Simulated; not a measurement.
# Ta2C (P-3m1): convergence with wavefunction cutoff

Aim: find how far wavefunction cutoff must go before the results for Ta2C settle, at PBE. This setting moves, with any that are tied to it; all else stays.

All numbers are computed with an electronic-structure code; they aren't measurements. Logs are shortened: lines on timing, memory, paths and dates and some standing lists are left out, and cuts for length are marked.

## (1) The structure

It takes space group P-3m1 (No. 164, trigonal). The conventional cell has a = 3.106 Å, b = 3.106 Å, c = 4.946 Å, α = 90.00°, β = 90.00°, γ = 120.00°. Ta (site symmetry 3m) has 3 C at 2.18 Å as nearest neighbours. C (site symmetry -3m) is surrounded by 6 Ta at 2.18 Å.

## (2) With wavefunction cutoff 400 eV

Input file input.yaml:

```yaml
crystal:
  lattice:
    - [3.1059, 0.0, 0.0]
    - [-1.55295, 2.6897883016, 0.0]
    - [0.0, 0.0, 4.9464]
  atoms:
    - { symbol: Ta, position: [0.6666666667, 0.3333333333, 0.74799] }
    - { symbol: Ta, position: [0.3333333333, 0.6666666667, 0.25201] }
    - { symbol: C, position: [0.0, 0.0, 0.0] }
hamiltonian:
  xc: pbe
  pseudopotentials: { kind: nc }
kpoints:
  mp_grid: { grid: [8, 8, 5] }
scf:
  occupations: { method: gaussian, width: 0.1 }
output:
  forces: true
  stress: true
  eigenvalues: true
basis:
  ecutwfc: "400 eV"
```

Potentials or basis: NC.

Started as:

```bash
> dft run input.yaml --threads 2 --pin off --max-ram 5632MiB --backend cpu --events-out ev --progress --plain --runs-dir out
```

Log:

```text
Warning: basis.ecutwfc = 400 eV is below the records' recommended 1115.666836 eV, and the density's cutoff is lower with it unless basis.ecutrho_ratio is high enough to keep the records' density cutoff: compare with a run at a higher cutoff
Warning: RAYON_NUM_THREADS=2 ignored (pool sized by the plan → 2); use --threads N
Engine: dft, x86_64-unknown-linux-gnu
Pseudopotentials: kind: nc
Pseudopotential: Ta, nc, valence charge 27, recommended cutoff 1000 eV (normal), Ta.nc.paw
Pseudopotential: C, nc, valence charge 4, recommended cutoff 1115.666836 eV (normal), C.nc.paw
Functional definition: PBE
  parameter kappa = 0.804
  parameter beta = 0.06672455060314922
  exchange = pbe_x(kappa = kappa, mu = beta*pi^2/3)
  correlation = pbe_c(beta = beta)
Crystal: 3 atoms, lattice volume = 41.323 Å³
Basis set: ecut = 400 eV, 725 PW (Γ), exchange–correlation on 48×48×72 points (8 copies of the dense FFT grid, shifted against one another)
Bands: 35, of which v1, the nominal top of the filled ones, is band 29 counted from 1 (28 counted from 0)
Symmetry: 12 space group operations
Space group: P-3m1 (ITA 164), of the structure as read, at distance tolerance 3.5e-5 Å
k-points: 40 of 320
Non-local potential: Ta, projectors of the file, l = 0: 2, l = 1: 2, l = 2: 2, l = 3: 2
Non-local potential: C, projectors of the file, l = 0: 2, l = 1: 2
Initial density: superposition of atomic densities (chi_scale 0.1, normalization cell, long waves kept (reshape's long-wave potential 0.03 eV rms))
Initial wavefunctions: pseudopotential atomic-orbital guess
Functional: x = pbe(κ = 0.804, μ = 0.2195149727645171), c = pbe(β = 0.06672455060314922)
SCF iter   1: F=—  HF=-15922.492873 eV  |F-HF|=—  |Δ(HF+E_count)|=         —  Δρ=1.08e0  dr2=1.59e2  ethr=3.10e-3  ⟨swp⟩=5.0  Hψ=5678  notcnv=0
[... 13 lines left out ...]
SCF converged after 12 iterations
Free energy (F): -15863.091633 eV
Harris-Foulkes:  -15863.091633 eV  (|F-HF|=1.21e-8)
Internal energy: -15863.081122 eV  (E = F + TS)
E sigma→0 (E₀):  -15863.086377 eV
Entropy (-TS):   -0.010511 eV (-3.504 meV/atom)
Fermi energy:    24.155335 eV
--- Per-component energies (eV) ---
  E_band       = 197.999227
  E_kinetic    = 6083.000304
  E_local      = -8829.261559  (includes V_loc(G=0)·N_el)
  E_nonlocal   = -2191.492548
  E_hartree    = 3290.105616
  E_xc         = -2684.190510
  E_vxc        = -1444.459697  (∫ρ·V_xc dr)
  E_ewald      = -11531.242425
  E_smearing   = -0.010511  (= −TS)
  E_closure    = 0.000000  (closes the sum)
  Σ components = -15863.091633   (vs F -15863.091633, Δ=0.00e0)
--- Forces (eV/Å), atoms counted from 1 ---
  atom   1  Ta     0.00000000    -0.00000000     2.24437824
  atom   2  Ta     0.00000000     0.00000000    -2.24437824
  atom   3  C      0.00000000     0.00000000     0.00000000
  max |Σ_I F_I| component: 4.44e-16 eV/Å
--- Stress (GPa, compression-positive) ---
      -82.015318       0.000000      -0.000000
        0.000000     -82.015318      -0.000000
       -0.000000      -0.000000     -79.215690
  P = ⅓ Tr σ = -81.0821 GPa (-810.821 kbar)
--- Band table (eV; the first three rows and the last of 40) ---
  k-point 0: bands = ["-54.3968", "-54.3889", "-18.0677", "-17.7817", "-17.7817", "-17.7278", "-17.7278", "-17.6866", "11.4774", "11.8128", "11.8128", "12.1670", "12.4124", "12.6390", "12.7656", "12.7656", "13.4671", "13.4671", "14.4042", "15.1020", "15.1020", "15.9928", "17.5298", "18.6143", "21.5338", "21.5338", "22.4023", "23.9693", "24.3072", "24.3072", "24.7007", "24.7007", "25.9357", "25.9357", "27.6084"]
  k-point 1: bands = ["-54.4379", "-54.4183", "-18.0324", "-17.7767", "-17.7767", "-17.7330", "-17.7330", "-17.7238", "10.7989", "10.7989", "10.9288", "11.3227", "11.3227", "11.4581", "12.0919", "12.5587", "12.8643", "12.9577", "12.9577", "14.2541", "14.2627", "14.2627", "14.6140", "18.4263", "21.3355", "21.3355", "22.4759", "23.7755", "24.0790", "24.0790", "25.0215", "25.0215", "26.1842", "26.1842", "28.0570"]
  k-point 2: bands = ["-54.4375", "-54.3938", "-17.9394", "-17.8197", "-17.7634", "-17.7634", "-17.7464", "-17.7464", "10.6777", "10.9872", "10.9872", "11.4524", "11.5470", "11.5470", "12.5939", "13.6214", "13.8937", "13.8937", "14.0617", "14.2165", "14.3006", "14.3006", "14.6420", "18.1512", "21.1905", "21.1905", "22.7191", "23.4678", "23.7752", "23.7752", "25.7734", "25.7734", "26.3765", "26.3765", "28.9041"]
  k-point 39: bands = ["-54.4437", "-54.4301", "-18.0144", "-18.0010", "-17.9307", "-17.8969", "-17.7749", "-17.7619", "9.7023", "10.5131", "10.7238", "10.7854", "11.2004", "11.5791", "11.6729", "11.9331", "11.9910", "12.0130", "12.5103", "12.5721", "12.7429", "12.9259", "14.0380", "19.0792", "19.7456", "20.6724", "23.0357", "23.3291", "23.5284", "24.9825", "26.1718", "26.6092", "27.6378", "28.1149", "29.6994"]
```

It took 5.3 s on 2 threads of Intel Xeon at 2.50GHz (Skylake/Cascade Lake), shared host; peak memory 0.28 GiB.

What came out:

| Item | Value |
| --- | --- |
| Free energy | -15863.0916 eV |
| Pressure | -81.1 GPa |
| Largest force | 2.244 eV/Å |
| Band gap on the k mesh | none (metal or under the smearing width) |

## (3) With wavefunction cutoff 500 eV

input.yaml, as its differences from that of step 2:

```diff
@@ -21,2 +21,2 @@
 basis:
-  ecutwfc: "400 eV"
+  ecutwfc: "500 eV"
```

Potentials or basis: NC.

Started as:

```bash
> dft run input.yaml --threads 2 --pin off --max-ram 5632MiB --backend cpu --events-out ev --progress --plain --runs-dir out
```

Run time: 6.2 s. Hardware: 2 threads of Intel Xeon at 2.50GHz (Skylake/Cascade Lake), shared host; peak memory 0.3 GiB.

What came out:

```
Free energy            : -16156.1469 eV
Pressure               : -31.9 GPa
Largest force          : 0.358 eV/Å
Band gap on the k mesh : none (metal or under the smearing width)
```

## (4) With wavefunction cutoff 600 eV

input.yaml, as its differences from that of step 3:

```diff
@@ -21,2 +21,2 @@
 basis:
-  ecutwfc: "500 eV"
+  ecutwfc: "600 eV"
```

Started as:

```bash
> dft run input.yaml --threads 2 --pin off --max-ram 5632MiB --backend cpu --events-out ev --progress --plain --runs-dir out
```

Run time: 7.4 s. Hardware: 2 threads of Intel Xeon at 2.50GHz (Skylake/Cascade Lake), shared host; peak memory 0.32 GiB.

Results:

```
Free energy            : -16267.8029 eV
Pressure               : -5.8 GPa
Largest force          : 0.124 eV/Å
Band gap on the k mesh : none (metal or under the smearing width)
```

## (5) With wavefunction cutoff 700 eV

input.yaml, as its differences from that of step 4:

```diff
@@ -21,2 +21,2 @@
 basis:
-  ecutwfc: "600 eV"
+  ecutwfc: "700 eV"
```

Started as:

```bash
> dft run input.yaml --threads 2 --pin off --max-ram 5632MiB --backend cpu --events-out ev --progress --plain --runs-dir out
```

Wall time 7.3 s (2 threads of Intel Xeon at 2.50GHz (Skylake/Cascade Lake), shared host); peak memory 0.34 GiB.

What came out:

```
Free energy            : -16295.6596 eV
Pressure               : 3.0 GPa
Largest force          : 0.269 eV/Å
Band gap on the k mesh : none (metal or under the smearing width)
```

## (6) With wavefunction cutoff 850 eV

input.yaml, as its differences from that of step 5:

```diff
@@ -21,2 +21,2 @@
 basis:
-  ecutwfc: "700 eV"
+  ecutwfc: "850 eV"
```

Potentials or basis: NC.

Started as:

```bash
> dft run input.yaml --threads 2 --pin off --max-ram 5632MiB --backend cpu --events-out ev --progress --plain --runs-dir out
```

Wall time 8.8 s (2 threads of Intel Xeon at 2.50GHz (Skylake/Cascade Lake), shared host); peak memory 0.37 GiB.

The run converged. Its results:

```
Free energy            : -16299.7244 eV
Pressure               : 4.2 GPa
Largest force          : 0.269 eV/Å
Band gap on the k mesh : none (metal or under the smearing width)
```

## (7) With wavefunction cutoff 1000 eV

input.yaml, as its differences from that of step 6:

```diff
@@ -21,2 +21,2 @@
 basis:
-  ecutwfc: "850 eV"
+  ecutwfc: "1000 eV"
```

Started as:

```bash
> dft run input.yaml --threads 2 --pin off --max-ram 5632MiB --backend cpu --events-out ev --progress --plain --runs-dir out
```

It took 13 s on 2 threads of Intel Xeon at 2.50GHz (Skylake/Cascade Lake), shared host; peak memory 0.41 GiB.

The run converged. Its results:

```yaml
Free_energy: -16299.7709 eV
Pressure: 4.2 GPa
Largest_force: 0.267 eV/Å
Band_gap_on_the_k_mesh: none (metal or under the smearing width)
```

## (8) With wavefunction cutoff 1200 eV

input.yaml, as its differences from that of step 7:

```diff
@@ -21,2 +21,2 @@
 basis:
-  ecutwfc: "1000 eV"
+  ecutwfc: "1200 eV"
```

Started as:

```bash
> dft run input.yaml --threads 2 --pin off --max-ram 5632MiB --backend cpu --events-out ev --progress --plain --runs-dir out
```

Run time: 15 s. Hardware: 2 threads of Intel Xeon at 2.50GHz (Skylake/Cascade Lake), shared host; peak memory 0.45 GiB.

Results (log left out):

- Free energy: -16299.7728 eV
- Pressure: 4.2 GPa
- Largest force: 0.267 eV/Å
- Band gap on the k mesh: none (metal or under the smearing width)

## (9) With wavefunction cutoff 1400 eV

input.yaml, as its differences from that of step 8:

```diff
@@ -21,2 +21,2 @@
 basis:
-  ecutwfc: "1200 eV"
+  ecutwfc: "1400 eV"
```

Potentials or basis: NC.

Started as:

```bash
> dft run input.yaml --threads 2 --pin off --max-ram 5632MiB --backend cpu --events-out ev --progress --plain --runs-dir out
```

It took 31 s on 2 threads of Intel Xeon at 2.50GHz (Skylake/Cascade Lake), shared host; peak memory 0.52 GiB.

Results (log left out):

```yaml
Free_energy: -16299.7734 eV
Pressure: 4.2 GPa
Largest_force: 0.267 eV/Å
Band_gap_on_the_k_mesh: none (metal or under the smearing width)
```

## (10) With wavefunction cutoff 1700 eV

input.yaml, as its differences from that of step 9:

```diff
@@ -21,2 +21,2 @@
 basis:
-  ecutwfc: "1400 eV"
+  ecutwfc: "1700 eV"
```

Started as:

```bash
> dft run input.yaml --threads 2 --pin off --max-ram 5632MiB --backend cpu --events-out ev --progress --plain --runs-dir out
```

Run time: 36 s. Hardware: 2 threads of Intel Xeon at 2.50GHz (Skylake/Cascade Lake), shared host; peak memory 0.62 GiB.

Results (log left out):

```yaml
Free_energy: -16299.7738 eV
Pressure: 4.2 GPa
Largest_force: 0.267 eV/Å
Band_gap_on_the_k_mesh: none (metal or under the smearing width)
```

## (11) Result

```
wavefunction cutoff  energy less the tightest run, at zero smearing (meV/atom)  pressure (GPa)  largest force (eV/Å)  SCF cycles  CPU time (s)  peak memory (GiB)
             400 eV                                                  145561.77          -81.08                 2.244          12           6.5               0.28
             500 eV                                                   47875.63          -31.89                 0.358          10           7.4                0.3
             600 eV                                                   10656.96           -5.76                 0.124           9           8.8               0.32
             700 eV                                                    1371.40            2.99                 0.269           9            10               0.34
             850 eV                                                      16.47            4.23                 0.269           8            13               0.37
            1000 eV                                                       0.98            4.24                 0.267           8            15               0.41
            1200 eV                                                       0.34            4.23                 0.267           8            18               0.45
            1400 eV                                                       0.13            4.23                 0.267           8            24               0.52
            1700 eV                                                       0.00            4.23                 0.267           8            33               0.62
```

Against the tightest run, the energy stays within 1 meV/atom from 1000 eV on; the pressure stays within 0.1 GPa from 850 eV on; the largest force stays within 0.005 eV/Å from 700 eV on. The tightest run that finished is the yardstick and may itself not be fully converged.
